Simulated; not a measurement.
**BaFeO3 (Pm-3m) under several functionals**

Plane-wave DFT with scalar-relativistic PAW potentials. The same structure was relaxed (cell and atoms, symmetry kept) in separate runs at each level. Spin is collinear.

Task: How do the levels LDA, PBE, PBE+D3(BJ), PBEsol compare?

Result:
```csv
level,cutoff (eV),k mesh,V (Å³/atom),a (Å),B0 (GPa),largest moment (μB)
LDA,420,10×10×10,11.342,3.842,–,2.56
PBEsol,420,10×10×10,11.724,3.885,167,2.66
PBE+D3(BJ),420,10×10×10,12.059,3.921,–,2.72
PBE,420,10×10×10,12.296,3.947,–,2.75
```

The usual order of volumes, LDA < PBEsol < PBE, holds here (11.342, 11.724, 12.296 Å³/atom). As a rule LDA overbinds; PBEsol, built on the gradient expansion of slowly varying densities, lies between LDA and PBE; PBE's stronger gradient term for exchange weakens bonds. Adding D3 to PBE changes the volume by -1.9 %; the term is attractive, so it pulls cells in. In metals the pairwise form ignores screening by the conduction electrons and often pulls in too far. No level opens a gap on the mesh; semilocal functionals can close the gap of such a compound.

Spin-orbit coupling is left out, which matters for the bands of heavy elements. The cell holds one magnetic atom, so it can only be ferromagnetic; an antiferromagnetic order may lie lower.

Symmetry holds off the tilts and polar distortions that many cubic perovskites undergo.

Wall-clock times with 5 atoms in the input, where recorded: PBEsol cell relaxation, 11 s; PBEsol single point (7 runs), 16 to 32 s each; PBE+D3(BJ) cell relaxation, 46 s; LDA cell relaxation, 51 s; PBE cell relaxation, 57 s. They ran on 2 threads of various Arm Neoverse and Intel Xeon processors. This isn't a like-for-like benchmark. The hosts were shared with other jobs. The program was a development build.
